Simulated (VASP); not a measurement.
# Li₂S: GW band gap, scheme by scheme

Li₂S, Fm-3m (no. 225), 3 atoms in the cell. PBE, GW; PAW potentials S_GW, Li_GW (PBE set).

| GW scheme | Iterations | Frequency points | Quasiparticle gap on the mesh (eV) | Gap of the starting point on the mesh (eV) | Quasiparticle gap at the zone centre (eV) | Starting gap at the zone centre (eV) | Correction of the gap between the band edges on the mesh (eV) | Time (s) |
|---|---|---|---|---|---|---|---|---|
| G0W0 low-scaling | 1 | 12 | 5.78 | 4.12 | 5.94 | 4.28 | 1.66 | 130 |
| G0W0 | 1 | 96 | 5.83 | 4.12 | 6.00 | 4.28 | 1.71 | 11 |
| evGW | 4 | 96 | 6.67 | 4.12 | 6.86 | 4.28 | 2.55 | 36 |
| QSGW | 5 | 96 | 7.04 | 4.12 | 7.25 | 4.28 | 2.92 | 88 |

Limits: the gaps are those between levels on the mesh, so a band edge that lies off it isn't seen; an odd mesh misses the points of the zone boundary, where band edges often lie; rows 3, 4: the gap still moves in the last iteration.

## Input of the first row

INCAR.step1:
```
PREC     = Accurate       # precision mode
ENCUT    = 300            # plane-wave cutoff, eV
ISMEAR   = 0              # smearing method
SIGMA    = 0.05           # smearing width, eV
LASPH    = True           # aspherical terms in the spheres
LREAL    = False          # projectors in reciprocal space
GGA      = PE             # functional
ALGO     = Normal         # electronic algorithm
EDIFF    = 1E-8           # SCF threshold, eV
NELM     = 150            # most SCF steps
LWAVE    = True           # write WAVECAR
LCHARG   = False          # write CHGCAR
KPAR     = 4             
```

INCAR.step2, as INCAR.step1 but for:
```
- ALGO = Normal
- NELM = 150
+ ALGO = Exact
+ NELM = 1
+ ISTART = 1
+ NBANDS = 216
+ LOPTICS = True
```

INCAR.step3:
```
PREC     = Accurate       # precision mode
ENCUT    = 300            # plane-wave cutoff, eV
ISMEAR   = 0              # smearing method
SIGMA    = 0.05           # smearing width, eV
LASPH    = True           # aspherical terms in the spheres
LREAL    = False          # projectors in reciprocal space
GGA      = PE             # functional
ALGO     = G0W0R          # electronic algorithm
NBANDS   = 216            # bands
NBANDSGW = 8            
ENCUTGW  = 160            # cutoff of the response function
NOMEGA   = 12             # frequency points
PRECFOCK = Fast         
ISTART   = 1            
LWAVE    = False          # write WAVECAR
LCHARG   = False          # write CHGCAR
MAXMEM   = 1800         
LFOCKSTD = True          
```

KPOINTS:
```
k-points
0
Gamma
  3 3 3
```

POSCAR:
```
Li2S
1.0
    0.0000000000      2.8445000000      2.8445000000
    2.8445000000      0.0000000000      2.8445000000
    2.8445000000      2.8445000000      0.0000000000
S Li
1 2
Direct
    0.0000000000      0.0000000000      0.0000000000
    0.7500000000      0.7500000000      0.7500000000
    0.2500000000      0.2500000000      0.2500000000
```

Commands (each step's output is kept before the next begins):
```
cat potpaw_PBE.64/S_GW/POTCAR potpaw_PBE.64/Li_GW/POTCAR > POTCAR
cp INCAR.step1 INCAR
mpirun -np 4 vasp_std > vasp.out
cp INCAR.step2 INCAR
mpirun -np 4 vasp_std > vasp.out
cp INCAR.step3 INCAR
mpirun -np 4 vasp_std > vasp.out
```

Changes of the last row against the first:
```
(step 3)
- ALGO = G0W0R
- NBANDSGW = 8
- NOMEGA = 12
- MAXMEM = 1800
- LFOCKSTD = True
+ ALGO = QPGW
+ NBANDSGW = 14
+ NOMEGA = 96
+ NELMGW = 5
+ OMEGAMAX = 20
+ LOPTICS = True
+ LPEAD = True
+ KPAR = 4
```

VASP 6.6.1 took 130 s on 4 cores (Intel Xeon Platinum 8488C (Sapphire Rapids)), a shared host.
